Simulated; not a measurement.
# LiHF2 (R-3m): further runs, part 2 of 2

### Step 4. Relaxation of cell and atoms, PBE+D3(BJ)-ATM

Contents of input.yaml:

```yaml
crystal:
  lattice:
    - [1.4669835874, 0.8469633691, 4.3666887241]
    - [-1.4669835874, 0.8469633691, 4.3666887241]
    - [0.0, -1.6939267382, 4.3666887241]
  atoms:
    - { symbol: F, position: [0.58669812, 0.58669812, 0.58669812] }
    - { symbol: F, position: [0.41330188, 0.41330188, 0.41330188] }
    - { symbol: Li, position: [0.0, 0.0, 0.0] }
    - { symbol: H, position: [0.5, 0.5, 0.5] }
hamiltonian:
  xc: pbe
  pseudopotentials: { kind: paw }
  dispersion: d3bjatm
kpoints:
  mp_grid: { grid: [11, 11, 11] }
scf:
  occupations: { method: fermi_dirac, width: 0.05 }
output:
  forces: true
  stress: true
  eigenvalues: true
  write_density: true
  write_potential: true
  elf: true
  volumetric_format: npy
relax:
  f_tol: 0.01
  max_steps: 40
  cell: { stress_tol: 0.05 }
```

Potentials or basis: built-in PAW.

Started as:

```sh
dft run input.yaml --threads 2 --pin off --max-ram 5632MiB --backend cpu --events-out ev --progress --plain --runs-dir out
```

Log:

```text
Warning: RAYON_NUM_THREADS=2 ignored (pool sized by the plan → 2); use --threads N
basis.fft_grid_basis auto: the FFT boxes are laid along the combinations [[1, -1, 0], [0, 1, 0], [0, -1, 1]] of the cell's own vectors, 2.934, 4.684 and 2.934 Å long. The dense box has 20×32×20 points. Along the cell's own vectors, as sized, it would have 32×32×32, 2.56 times as many. Of the 12 symmetry operations that the crystal satisfies within crystal.symmetry.tolerance (time reversal apart; of a slab, those that keep its plane) the dense box along the cell's own vectors carries 12, and the one as laid loses 8 of those. basis.fft_grid_basis: typed keeps the cell's own vectors: state it where this run's energies or levels are differenced outside the engine with another run's, or held beside a run that keeps those vectors. Those combinations have planes normal to reciprocal vector 3, as the cell's own vectors have. Each planar average written beside output.write_density, output.write_potential has a row for each plane of the box: 20. The volumetric files lie along those combinations, not along the cell's own vectors: a cube or XSF file states them, and fields.json those of NumPy files.
Engine: dft, aarch64-unknown-linux-gnu
Pseudopotentials: kind: paw
Pseudopotential: F, paw, valence charge 7, recommended cutoff 420 eV (normal), F.paw
Pseudopotential: Li, paw, valence charge 3, recommended cutoff 420 eV (normal), Li.paw
Pseudopotential: H, paw, valence charge 1, recommended cutoff 420 eV (normal), H.paw
Functional definition: PBE
  parameter kappa = 0.804
[... 148 lines left out ...]
  k-point 2: bands = ["-41.7764", "-22.0431", "-20.6832", "-6.6082", "-2.2546", "-1.7490", "-1.6699", "-1.4727", "-1.4164", "7.9397", "12.7134", "15.3425", "16.6842"]
  k-point 145: bands = ["-41.7811", "-21.8757", "-21.0120", "-5.7185", "-2.8447", "-1.9174", "-1.7901", "-1.2561", "-1.1891", "8.3030", "11.0983", "14.7839", "17.8354"]
--- Relaxed structure (6 steps of the walk, 6 accepted, 3 SCFs on fresh bases) ---
  F+E_penalty+E_count = -1841.34317640 eV   max|allowed force component| = 7.193e-4 eV/Å   (the final SCF, on the basis selected at the relaxed cell)
  cell:  # Å, volume = 34.3401 Å³
    - [1.500905633896357, 0.8665482717582872, 4.400523643614035]
    - [-1.500905633896357, 0.8665482717582872, 4.400523643614035]
    - [1.8298943078040183e-33, -1.7330965435165744, 4.400523643614035]
  atoms:
    - { symbol: F, position: [0.586584535218105, 0.586584535218105, 0.586584535218105] }
    - { symbol: F, position: [0.4134154647818951, 0.4134154647818951, 0.4134154647818951] }
    - { symbol: Li, position: [-3.362251203765514e-20, -3.362251203765516e-20, -3.362251203765525e-20] }
    - { symbol: H, position: [0.5000000000000001, 0.5000000000000001, 0.5000000000000001] }
```

v_z.tsv:

```text
# z_ang	v_es[eV]	v_tot[eV]
# format = dft-planar-average/11
# xc	pbe
# density_cutoff_ev	1680
# datasets	F=:simpson_from_first_knot:soft	Li=:simpson_from_first_knot:soft	H=:simpson_from_first_knot:soft
# lattice	1.500905634	0.866548272	4.400523644
# lattice	-1.500905634	0.866548272	4.400523644
# lattice	0.000000000	-1.733096544	4.400523644
# sites	4
# site	9	0.000000000	-0.000000000	7.743837349
# site	9	0.000000000	-0.000000000	5.457733582
# site	3	0.000000000	0.000000000	-0.000000000
# site	1	0.000000000	-0.000000000	6.600785465
0.000000	2.903672e0	-3.361824e0
0.197063	2.991950e0	-3.327448e0
0.394126	3.258053e0	-3.220635e0
0.591188	3.595369e0	-3.162058e0
0.788251	3.605169e0	-3.587554e0
0.985314	3.236183e0	-4.541270e0
[... 16 lines left out ...]
4.335381	3.258053e0	-3.220635e0
4.532444	2.991950e0	-3.327448e0
```

It took 24 s on 2 threads of Arm Neoverse V1, shared host; peak memory 0.36 GiB.

What came out:

* Free energy: -1841.3432 eV
* Relaxed volume: 8.59 Å³/atom
* Relaxed cell: a = 4.730 Å, b = 4.730 Å, c = 4.730 Å, α = 37.01°, β = 37.01°, γ = 37.01°
* Space group after relaxing (to 0.05 Å): R-3m (No. 166)
* Energy gained by relaxing: 3.7 meV/atom
* Ionic steps: 9
* Pressure after relaxing: 0.0 GPa
* Band gap on the k mesh: 8.21 eV, indirect (least direct gap 8.40 eV)

Step by step:
```csv
step,energy change (eV),largest force (eV/Å),volume (Å³)
1,0.0000,0.0476,32.55
2,-0.0050,0.0242,33.12
3,-0.0054,0.0015,33.90
4,-0.0140,0.0010,33.90
5,-0.0131,0.0050,34.22
6,-0.0128,0.0006,34.29
7,-0.0149,0.0007,34.29
8,-0.0146,0.0008,34.34
9,-0.0149,0.0007,34.34
```

Final structure:
```cif
data_structure
_symmetry_space_group_name_H-M 'P 1'
_symmetry_Int_Tables_number 1
_cell_length_a 4.7295
_cell_length_b 4.7295
_cell_length_c 4.7295
_cell_angle_alpha 37.005
_cell_angle_beta 37.005
_cell_angle_gamma 37.005
_cell_volume 34.34
loop_
_atom_site_label
_atom_site_type_symbol
_atom_site_fract_x
_atom_site_fract_y
_atom_site_fract_z
_atom_site_occupancy
F1 F 0.58658 0.58658 0.58658 1
F2 F 0.41342 0.41342 0.41342 1
Li1 Li 0.00000 0.00000 0.00000 1
H1 H 0.50000 0.50000 0.50000 1
```

Caveat: odd divisions of the mesh miss points on the zone boundary, where band edges often lie, so the gap on the mesh can be too wide; the plane-wave basis is chosen anew once the cell has moved, so the energies of steps on either side of that aren't comparable; the pressure holds a Pulay correction of +0.7 GPa for the finite cutoff.

### Step 5. Relaxation of cell and atoms, PBE+D4

input.yaml, as its differences from that of step 4:

```diff
@@ -13,3 +13,3 @@
   pseudopotentials: { kind: paw }
-  dispersion: d3bjatm
+  dispersion: d4
 kpoints:
```

Started as:

```sh
dft run input.yaml --threads 2 --pin off --max-ram 5632MiB --backend cpu --events-out ev --progress --plain --runs-dir out
```

Run time: 26 s. Hardware: 2 threads of Arm Neoverse V1, shared host; peak memory 0.36 GiB.

Results (log left out):

| Item | Value |
| --- | --- |
| Free energy | -1841.2069 eV |
| Relaxed volume | 8.70 Å³/atom |
| Relaxed cell | a = 4.739 Å, b = 4.739 Å, c = 4.739 Å, α = 37.14°, β = 37.14°, γ = 37.14° |
| Space group after relaxing (to 0.05 Å) | R-3m (No. 166) |
| Energy gained by relaxing | 5.7 meV/atom |
| Ionic steps | 10 |
| Pressure after relaxing | 0.0 GPa |
| Band gap on the k mesh | 8.15 eV, indirect (least direct gap 8.34 eV) |

Step by step:
| step | energy change (eV) | largest force (eV/Å) | volume (Å³) |
| --- | --- | --- | --- |
| 1 | 0.0000 | 0.0595 | 32.55 |
| 2 | -0.0084 | 0.0312 | 33.26 |
| 3 | -0.0100 | 0.0003 | 34.22 |
| 4 | -0.0212 | 0.0003 | 34.22 |
| 5 | -0.0204 | 0.0068 | 34.61 |
| 6 | -0.0199 | 0.0138 | 34.71 |
| 7 | -0.0199 | 0.0004 | 34.72 |
| 8 | -0.0227 | 0.0004 | 34.72 |
| 9 | -0.0224 | 0.0000 | 34.78 |
| 10 | -0.0227 | 0.0001 | 34.78 |

Final structure:
```yaml
crystal:
  lattice:
    - [1.50940, 0.87145, 4.40737]
    - [-1.50940, 0.87145, 4.40737]
    - [0.00000, -1.74291, 4.40737]
  atoms:
    - { symbol: F, position: [0.58657, 0.58657, 0.58657] }
    - { symbol: F, position: [0.41343, 0.41343, 0.41343] }
    - { symbol: Li, position: [0.00000, 0.00000, 0.00000] }
    - { symbol: H, position: [0.50000, 0.50000, 0.50000] }
```

Levels at points of the mesh, in eV from the valence-band top:
| k point | band 6 | band 7 | band 8 | band 9 | band 10 | band 11 | band 12 | band 13 |
| --- | --- | --- | --- | --- | --- | --- | --- | --- |
| (0.00, 0.00, 0.00) | -0.40 | -0.23 | -0.19 | -0.19 | 8.15 | 12.91 | 16.76 | 18.27 |

Caveat: odd divisions of the mesh miss points on the zone boundary, where band edges often lie, so the gap on the mesh can be too wide; the plane-wave basis is chosen anew once the cell has moved, so the energies of steps on either side of that aren't comparable; the pressure holds a Pulay correction of +0.7 GPa for the finite cutoff.

### Step 6. Summary

```tsv
level	gap on the mesh (eV)	pressure (GPa)	relaxed volume (Å³/atom)
PBE	8.06	0.0	8.88
PBE+D3(BJ)	8.23	0.0	8.55
PBE+D3(BJ)-ATM	8.21	0.0	8.59
PBE+D4	8.15	0.0	8.70
```

Alike in all rows: task relaxation of cell and atoms; potentials or basis built-in PAW; no spin polarisation; cell relaxed; k mesh 11 × 11 × 11; cutoff (eV) 420; smearing fermi-dirac 0.05 eV.

Caveats: odd divisions of the mesh miss points on the zone boundary, where band edges often lie, so the gap on the mesh can be too wide; the plane-wave basis is chosen anew once the cell has moved, so the energies of steps on either side of that aren't comparable.

Total energies depend on the potentials used, so only differences within one code and one set of settings carry meaning.
